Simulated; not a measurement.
# MnPt3 under changes of volume

One of the cells (14.830 Å³/atom); the others are scaled copies at fixed shape and fractional positions:

```
CELL_PARAMETERS angstrom
3.90000 0.00000 0.00000
0.00000 3.90000 0.00000
0.00000 0.00000 3.90000
ATOMIC_POSITIONS crystal
Pt 0.50000 0.50000 0.00000
Pt 0.50000 0.00000 0.50000
Pt 0.00000 0.50000 0.50000
Mn 0.00000 0.00000 0.00000
```

| Item | Value |
| --- | --- |
| Program | unnamed code |
| Functional | LDA |
| Potentials or basis | all-electron LAPW, scalar-relativistic |
| Cutoff | 254 eV (chosen from the basis error) |
| Basis error allowed | 0.002 eV/atom |
| k mesh | 7 × 7 × 7 |
| Occupations | fermi-dirac, width 0.05 eV |
| Spin | collinear spin, ferromagnetic start |
| Starting moments | [0.0, 0.0, 0.0, 4.0] μB |

```tsv
volume (Å³/atom)	energy over the lowest point (meV/atom)	pressure (GPa)	moment (μB per cell)
13.940	?	?	?
14.237	0.00	-0.9	4.12
14.533	6.56	-6.1	4.14
14.830	22.26	-10.7	4.16
15.126	45.98	-14.8	4.17
15.423	76.73	-18.3	4.17
15.720	113.64	-21.4	4.18
```

Task: What does the run at 13.940 Å³/atom give?

Result: Energy over the lowest point 3.81 meV/atom; pressure 5.0 GPa; moment 4.10 μB per cell.

Worked out: A Birch-Murnaghan fit of order 3 (a polynomial in V^(-2/3)) to the other rows has its minimum at 14.19 Å³/atom, just outside them, with B0 = V·E''(V) = 276 GPa and B' = 5.4. It gives 3.91 meV/atom at 13.940 Å³/atom, against the run's 3.81, and -dE/dV = 5.2 GPa, against 5.0. A parabola through the other rows of the moment, of slope 0.0934 μB per Å³/atom there, extrapolates to 4.09 μB, against the run's 4.10.

Energies are extrapolated to zero smearing.

Time and hardware: 7 timed runs behind this (LDA single point; inputs of 4 atoms) took 35 to 52 s of wall time each (median 47 s), on 4 threads of AMD EPYC 7R43 (Zen 3). Launch command: `dft run input.yaml --threads 4 --pin off --max-ram 12288MiB --backend cpu --events-out ev --progress --plain --runs-dir out`. The hosts were shared with other jobs. The program was a development build.
